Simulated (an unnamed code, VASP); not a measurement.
**Two plane-wave programs on SnGe3**

```xyz
4
Lattice="-2.2248 2.2248 4.5369 2.2248 -2.2248 4.5369 2.2248 2.2248 -4.5369" Properties=species:S:1:pos:R:3 pbc="T T T"
Sn    0.0000    0.0000    0.0000
Ge    0.0000    0.0000    4.5369
Ge    2.2248    0.0000    2.2685
Ge    0.0000    2.2248    2.2685
```

Change from the starting cell: volume scaled by 1.06.

Alike in both runs: task single point; functional PBE; k mesh 9 × 9 × 9; occupations fermi-dirac, width 0.05 eV; no spin polarisation.

|  | VASP | unnamed code |
| --- | --- | --- |
| version | VASP 6.6.1 | unnamed code |
| potentials or method | VASP PAW PBE potentials, release 64 (Sn_d, Ge_d) | unnamed-code PAW |
| plane-wave cutoff (eV) | 520 | 420 |
| valence electrons in the cell | 56 | 56 |

|  | VASP | unnamed code | unnamed code less VASP |
| --- | --- | --- | --- |
| gap on the k mesh at the Fermi level (eV) | none | none | - |
| pressure (GPa) | -1.9 | -1.9 | +0.02 |
| largest component of the traceless stress (GPa) | 0.30 | 0.30 | +0.001 |

A gap of «none» marks a metal or a gap that the smearing closes.

Cost of the runs:

|  | VASP | unnamed code |
| --- | --- | --- |
| wall time | not given | 14 s |
| run on | 1 core | 2 threads |
| processor | Intel Xeon Platinum 8488C (Sapphire Rapids) | Intel Xeon at 2.5 GHz (Skylake/Cascade Lake) |
| launch command | `mpirun -np 1 vasp_std > vasp.out` | `dft run input.yaml --threads 2 --pin off --max-ram 5120MiB --backend cpu --events-out ev --progress --plain --runs-dir out` |

Each time is that of a single run on a shared host, so it is rough. A run may also have computed things that aren't shown. The unnamed code was a development build. These times show the scale of the cost.
